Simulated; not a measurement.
A surface is cut from this relaxed crystal of Nb$_{3}$B$_{4}$:

```cif
data_structure
_symmetry_space_group_name_H-M 'Immm'
_symmetry_Int_Tables_number 71
_cell_length_a 3.1485
_cell_length_b 3.3093
_cell_length_c 14.1244
_cell_angle_alpha 90.000
_cell_angle_beta 90.000
_cell_angle_gamma 90.000
_cell_volume 147.16
loop_
_atom_site_label
_atom_site_type_symbol
_atom_site_symmetry_multiplicity
_atom_site_Wyckoff_symbol
_atom_site_fract_x
_atom_site_fract_y
_atom_site_fract_z
_atom_site_occupancy
Nb1 Nb 4 i 0.00000 0.00000 0.81506 1
Nb2 Nb 2 b 0.50000 0.00000 0.00000 1
B1 B 4 j 0.50000 0.00000 0.56426 1
B2 B 4 i 0.00000 0.00000 0.63218 1
```

Miller indices refer to the conventional cell of Immm (No. 71), a = 3.148 Å, b = 3.309 Å, c = 14.124 Å, α = 90.00°, β = 90.00°, γ = 90.00°.

Consider the (001) slab of 10 planes, 8.9 Å thick with 15 Å of vacuum as cut; outer planes B (top) and B (bottom), all atoms relaxed.

Method: DFT PBE, scalar-relativistic, plane waves, PAW. Settings: cutoff 420 eV, Γ-centred mesh 11×10×1 on the computed 10-atom cell, Gaussian smearing of 0.10 eV; no spin polarisation. The cell repeats along c with a dipole correction in the vacuum.

The slab isn't stoichiometric (Nb2B3), so its surface energy depends on the chemical potentials; it is given with the excess atoms taken from the element's standard state, a limit at which the compound may itself be unstable, so the figure can be too low.

Problem. Estimate the surface energy with the excess atoms taken from the elements.

Solution. 3.36 J/m².

Problem. Predict the work function.

Solution. 5.21 eV.

Problem. The top two planes lie 0.908 Å apart in the bulk. How does relaxation change this?

Solution. The spacing becomes 0.693 Å (-23.6 %).

Time and hardware: 6 of the runs behind this needed 0.82 s to 6.9 min of wall time each (median 33 s), on 1 to 8 threads (processor not recorded). For example: PBE single point (2 runs, 7 to 10 atoms), 30 to 36 s each on one thread; PBE relaxation (10 atoms), 4.2 min on one thread; PBE cell relaxation (7 atoms), 6.9 min on one thread. The times give a sense of scale, and aren't a controlled comparison. The program was a development build.
